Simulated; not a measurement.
The system is Mn3Si.

```
CELL_PARAMETERS angstrom
0.00000 2.86100 2.86100
2.86100 0.00000 2.86100
2.86100 2.86100 0.00000
ATOMIC_POSITIONS crystal
Mn 0.75000 0.75000 0.75000
Mn 0.25000 0.25000 0.25000
Mn 0.50000 0.50000 0.50000
Si 0.00000 0.00000 0.00000
```

Base run:

* Program: an electronic-structure code
* Functional: PBE
* Potentials or basis: built-in PAW
* Cutoff: 420 eV (not typed: the program's choice for these potentials)
* k mesh: 7 × 7 × 7
* Occupations: fermi-dirac, width 0.05 eV
* Spin: collinear spin, ferromagnetic start
* Starting moments: [3.0, 3.0, 3.0, 0.0] μB
* Fixed moment: 9 μB

Its results: pressure 19.9 GPa; site moments Mn +2.86, +2.85; Si -0.06 μB.

Problem. The run is repeated on the same cell with these changes: fixed moment from 9 μB to 6 μB; moments at the start from [3.0, 3.0, 3.0, 0.0] to [2.0, 2.0, 2.0, 0.0]. What comes out?

Solution. Pressure 0.3 GPa; site moments Mn +2.04, +1.79; Si -0.07 μB.

Caveats: the total moment is fixed, so each spin has its own Fermi level; the thresholds are loose for stress.

Of two timed runs behind this (PBE single point; inputs of 4 atoms), the shorter took 2.7 s of wall time and the longer 3.2 s, on 2 threads of Arm Neoverse V1. The hosts were shared with other jobs. The program was a development build.
